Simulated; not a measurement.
GdSe: the effect of functional

Crystal: GdSe.

```
Gd Se
1.0
     0.00000    2.88550    2.88550
     2.88550    0.00000    2.88550
     2.88550    2.88550    0.00000
Gd Se
1 1
Direct
  0.00000 0.00000 0.00000
  0.50000 0.50000 0.50000
```

Alike in all runs:

```yaml
Program: an electronic-structure code
Task: band structure
Potentials_or_basis: all-electron LAPW, scalar-relativistic
Cutoff: 228 eV
Basis_error_allowed: 0.001 eV/atom
k_mesh: 8 × 8 × 8
Occupations: fermi-dirac, width 0.05 eV
Spin: collinear spin, ferromagnetic start
Starting_moments: "[7.0, 0.0] μB"
```

Task: One run gave: pressure -0.5 GPa; moment 6.75 μB. Which functional did it use?
A. r2SCAN
B. LDA
C. PBEsol

Result: C.

| functional | pressure (GPa) | moment (μB) |
| --- | --- | --- |
| PBEsol | -0.5 | 6.75 |
| LDA | -2.7 | 6.74 |
| r2SCAN | 2.3 | 7.10 |

Caveats: an open f shell can end in a state above the lowest; a cell with one magnetic atom can't hold antiferromagnetic order, which such compounds often take.

Not every run made on this cell is shown here.

Wall time of the runs with 2 atoms in the input: LDA band structure, 30 s; PBEsol band structure, 31 s; r2SCAN band structure, 55 s. They ran on 2 threads of Intel Xeon Platinum 8259CL (Skylake/Cascade Lake). Each time covers all that its run computed. The hosts were shared, so the times are rough. The program was a development build.
